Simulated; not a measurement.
The system is SiO2.

```xyz
12
Lattice="-5.1085 3.9790 2.4783 5.1085 -3.9790 2.4783 5.1085 3.9790 -2.4783" Properties=species:S:1:pos:R:3 pbc="T T T"
Si    4.0681   -2.8378    2.4783
Si    1.0404    6.8167    0.0000
Si    6.1489    1.1412    0.0000
Si   -1.0404    2.8378    2.4783
O     0.0000    0.0000    4.4891
O     0.0000    3.9790    2.0108
O     7.6628    0.6006   -0.2060
O    -2.5543    3.3784    2.2722
O     4.2980   -1.5167    1.5624
O     5.9190    1.5167    1.5624
O     5.9190    2.4623   -0.9158
O    -0.8105    1.5167    1.5624
```

- Program: an electronic-structure code
- Task: relaxation of cell and atoms
- Functional: revPBE
- Potentials or basis: built-in PAW
- Cutoff: 420 eV (not typed: the program's choice for these potentials)
- k mesh: 6 × 6 × 6
- Occupations: fermi-dirac, width 0.05 eV
- Spin: no spin polarisation

At the start: volume 16.79 Å³/atom.

**Question.** Where does the relaxation end?

**Answer.** It ends after 15 steps and the volume is 18.71 Å³/atom (+11.4 %); space group Ima2 (No. 46, to 0.05 Å).

The path:
```csv
step,energy change (eV),largest force (eV/Å),volume (Å³)
1,0.0000,0.5657,201.50
2,-0.0877,0.3308,206.08
3,-0.1356,0.2084,213.11
4,-0.1584,0.0724,217.93
5,-0.1589,0.0778,218.95
6,-0.1616,0.0077,218.47
7,-0.2431,0.0068,218.47
8,-0.2497,0.0151,223.06
9,-0.2482,0.0043,223.78
10,-0.2662,0.0046,223.78
11,-0.2661,0.0032,224.42
12,-0.2660,0.0171,224.52
13,-0.2660,0.0138,224.53
14,-0.2660,0.0001,224.53
15,-0.2682,0.0004,224.53
```

Final structure:
```cif
data_structure
_symmetry_space_group_name_H-M 'P 1'
_symmetry_Int_Tables_number 1
_cell_length_a 7.0982
_cell_length_b 7.0982
_cell_length_c 7.0982
_cell_angle_alpha 90.793
_cell_angle_beta 104.721
_cell_angle_gamma 137.059
_cell_volume 224.53
loop_
_atom_site_label
_atom_site_type_symbol
_atom_site_fract_x
_atom_site_fract_y
_atom_site_fract_z
_atom_site_occupancy
Si1 Si 0.14969 0.90712 0.05757 1
Si2 Si 0.84955 0.09212 0.94243 1
Si3 Si 0.14969 0.59212 0.74257 1
Si4 Si 0.84955 0.40712 0.25743 1
O1 O 0.94386 0.94386 0.00000 1
O2 O 0.94386 0.44386 0.50000 1
O3 O 0.07721 0.72891 0.84830 1
O4 O 0.88060 0.22891 0.15170 1
O5 O 0.06951 0.72737 0.22430 1
O6 O 0.50307 0.84521 0.77570 1
O7 O 0.06951 0.34521 0.84214 1
O8 O 0.50307 0.22737 0.15786 1
```

Caveat: the plane-wave basis is chosen anew once the cell has moved, so the energies of steps on either side of that aren't comparable; the pressure holds a Pulay correction of +0.4 GPa for the finite cutoff; the PAW data sets come from PBE, with cores solved anew for the run's functional, which leaves a small shift of forces and pressure.

Run time: the revPBE cell relaxation behind this (12 atoms in its input) needed 2.8 min of wall time on 4 threads of Arm Neoverse V2, with a peak memory of 0.83 GiB. The command was `dft run input.yaml --threads 4 --pin off --max-ram 11264MiB --backend cpu --events-out ev --progress --plain --runs-dir out`. The host was shared, so the time is rough. The program was a development build.
